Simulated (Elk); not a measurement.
AlP (F-43m): loss function against momentum transfer

```
CELL_PARAMETERS angstrom
0.00000 2.72550 2.72550
2.72550 0.00000 2.72550
2.72550 2.72550 0.00000
ATOMIC_POSITIONS crystal
Al 0.00000 0.00000 0.00000
P 0.75000 0.75000 0.75000
```

Conventional cell: a = 5.451 Å, b = 5.451 Å, c = 5.451 Å, α = 90.00°, β = 90.00°, γ = 90.00°. Around Al (atom 1) lie 4 P at 2.36 Å. Around P (atom 2) lie 4 Al at 2.36 Å.

Computed, not measured; unless marked otherwise by LDA, all-electron APW+lo in Elk 11.2.3 with local patches, scalar-relativistic. k mesh 8×8×8, line width of 0.109 eV, RKmax 7.5. Cell and positions are as listed in the database, not relaxed.

Random-phase approximation with local fields up to 2.2 bohr⁻¹ and an energy cutoff (emaxrf) of 36 eV, q along [110], window to 25 eV, curves smoothed by a further Gaussian of 0.3 eV.

Q: Where does the highest loss peak inside the window lie at each momentum transfer?

A: 

```json
{"q (Å⁻¹)": "0.408", "peak (eV)": "17.60", "height": "3.13"}
{"q (Å⁻¹)": "0.815", "peak (eV)": "19.47", "height": "2.72"}
{"q (Å⁻¹)": "1.223", "peak (eV)": "22.05", "height": "2.23"}
```

The highest peak can change from one feature to another as q grows.

Q: Tabulate −Im 1/ε(q, E).

A: 

```csv
E (eV),q = 0.41,q = 0.82,q = 1.22
0.8,0.001,0.001,0.001
1.4,0.001,0.001,0.001
2.0,0.002,0.002,0.002
2.6,0.004,0.004,0.004
3.2,0.009,0.011,0.010
3.8,0.022,0.024,0.025
4.4,0.039,0.046,0.046
5.0,0.054,0.069,0.059
5.6,0.076,0.092,0.074
6.2,0.107,0.111,0.107
6.8,0.146,0.142,0.141
7.4,0.134,0.171,0.170
8.0,0.134,0.209,0.183
8.6,0.177,0.225,0.215
9.2,0.208,0.290,0.255
9.8,0.313,0.317,0.274
10.4,0.361,0.308,0.365
11.0,0.369,0.371,0.469
11.6,0.422,0.438,0.534
12.2,0.475,0.530,0.551
12.8,0.658,0.541,0.472
13.4,0.909,0.501,0.414
14.0,1.240,0.478,0.390
14.6,1.469,0.679,0.436
15.2,1.843,0.892,0.490
15.8,2.335,1.166,0.525
16.4,2.640,1.252,0.548
17.0,2.741,1.443,0.601
17.6,3.129,1.657,0.698
18.2,2.798,2.123,0.897
18.8,2.457,2.409,0.897
19.4,2.039,2.717,1.037
20.0,1.412,2.412,1.132
20.6,1.060,2.025,1.179
21.2,0.944,1.609,1.583
21.8,0.768,1.417,2.120
22.4,0.607,1.205,2.051
23.0,0.426,0.896,1.585
23.6,0.361,0.644,1.309
24.2,0.350,0.511,1.254
24.8,0.324,0.442,1.119
```

Caveats: semilocal gaps are low, and what follows the gap (onsets, screening, light masses) shifts with it; an audit marked the listed cell as up to 0.3 per cent off later refinements; this read-out of Elk was held against a second program or published values on a few crystals only; spectra summed at the mesh points alone; local fields cut at few waves; the k mesh is coarse, so small wiggles aren't features, and a higher peak can lie above the window.

Timing: 3 timed runs behind this (inputs of 2 atoms) took 2 min of wall time each, on one thread of Arm Neoverse V1. Launch command: `OMP_NUM_THREADS=1 elk`. The hosts were shared with other jobs.
